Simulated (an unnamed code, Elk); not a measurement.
# Mg (Im-3m): two all-electron programs compared

```yaml
crystal:
  lattice:
    - [-1.47650, 1.47650, 1.47650]
    - [1.47650, -1.47650, 1.47650]
    - [1.47650, 1.47650, -1.47650]
  atoms:
    - { symbol: Mg, position: [0.00000, 0.00000, 0.00000] }
```

Cell and positions are as listed in the database, not relaxed. Both programs use LDA, scalar-relativistic bands, a 14×14×14 mesh for the density and a 24×24×24 mesh for the levels. Elk 11.2.3 with local patches: APW+lo, RKmax 7.5, extra and conduction local orbitals on the fine mesh. The unnamed code: LAPW with a basis error target of 1 meV/atom.

Task: How do the interband spectra along x compare, as means of ε₂ over windows of 3 eV (independent particles; Gaussian lines of σ = 0.15 eV in the unnamed code, Lorentzian lines of half width 0.19 eV in Elk)?

Result: 

| window (eV) | Elk | unnamed code | unnamed code/Elk |
| --- | --- | --- | --- |
| 3 to 6 | 2.42 | 1.84 | 0.76 |
| 6 to 9 | 0.52 | 0.44 | 0.85 |
| 9 to 12 | 0.22 | 0.19 | 0.85 |
| 12 to 15 | 0.14 | 0.12 | 0.88 |
| 15 to 18 | 0.09 | 0.08 | – |
| 18 to 21 | 0.06 | 0.05 | – |
| 21 to 24 | 0.05 | 0.05 | – |

Lorentzian tails move some weight between windows, most of all next to a gap or a strong peak.

Task: And the Drude plasma energy along x?

Result: Elk's sum at the mesh points (smearing 0.19 eV) gives 9.17 eV, the unnamed code's at the mesh points (smearing 0.027 eV) 10.05 eV, and a sum over the unnamed code's slopes with each state quadratic over its cell 8.88 eV. Sums at mesh points hang on mesh and smearing, so their spread is mostly sampling and not basis.

Known limits: cell far from its zero-pressure volume under this functional; these sums move with the mesh, by several per cent and more for small sheets.

Wall time: LDA band structure in the unnamed code, 30 s, on one thread of Arm Neoverse V1. The hosts were shared, and the unnamed code was a development build.
